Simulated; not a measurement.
# Rh films: biaxial stress and wafer bow

Plane-wave DFT, PBEsol, scalar-relativistic PAW potentials, cutoff 420 eV, no spin-orbit coupling; no spin polarisation. Rh in space group Fm-3m, strained equally along a and b of the conventional cell, with c and the atoms relaxed within the symmetry (a film with c along the normal). Stress is the in-plane mean, tension positive.

| strain (%) | stress (GPa) | E − E(0) (meV/atom) |
| --- | --- | --- |
| -3.0 | -17.18 | 40.5 |
| -2.0 | -10.83 | 17.2 |
| -1.0 | ? | 4.0 |
| +0.0 | 0.07 | 0.0 |
| +1.0 | 4.79 | 4.4 |
| +2.0 | 8.93 | 16.2 |
| +3.0 | 12.59 | 34.6 |

Task: Fit the stress, get the biaxial modulus and predict the missing row.

Result: A parabola through the given rows is σ = 0.09 + 4.955 ε -0.2645 ε² GPa (ε in %), so M = dσ/dε = 496 GPa at zero. It predicts -5.13 GPa at -1.0 %; the run gave -5.05 GPa. The miss is 0.08 GPa, so the fit holds. The negative square term means that the film is stiffer in compression than in tension. The energies check it: E/V = Mε² at small strain, and a cubic fit with V = 13.50 Å³/atom gives M = 495 GPa, in agreement.

Task: How much does a 20 nm film at -0.3 % strain bow a 300 mm Si(001) wafer 775 μm thick?

Result: The fit, without its small constant, gives σ = -1.51 GPa. Stoney's formula, κ = 6σt_f/(M_s t_s²) with M_s = 180.5 GPa for Si(001) (literature), gives |κ| = 1.67×10⁻³ m⁻¹ and a bow κr²/2 = 18.8 μm at r = 150 mm, with the film side convex (compression pushes the centre up). This assumes a single-crystal or fully textured, unrelaxed film at 0 K.

The cell has no gap in any row, so the stresses hang on mesh and smearing.

Cost: about 6.4 core-minutes for the runs cited, on AMD EPYC 7R43 (Zen 3) (shared hosts).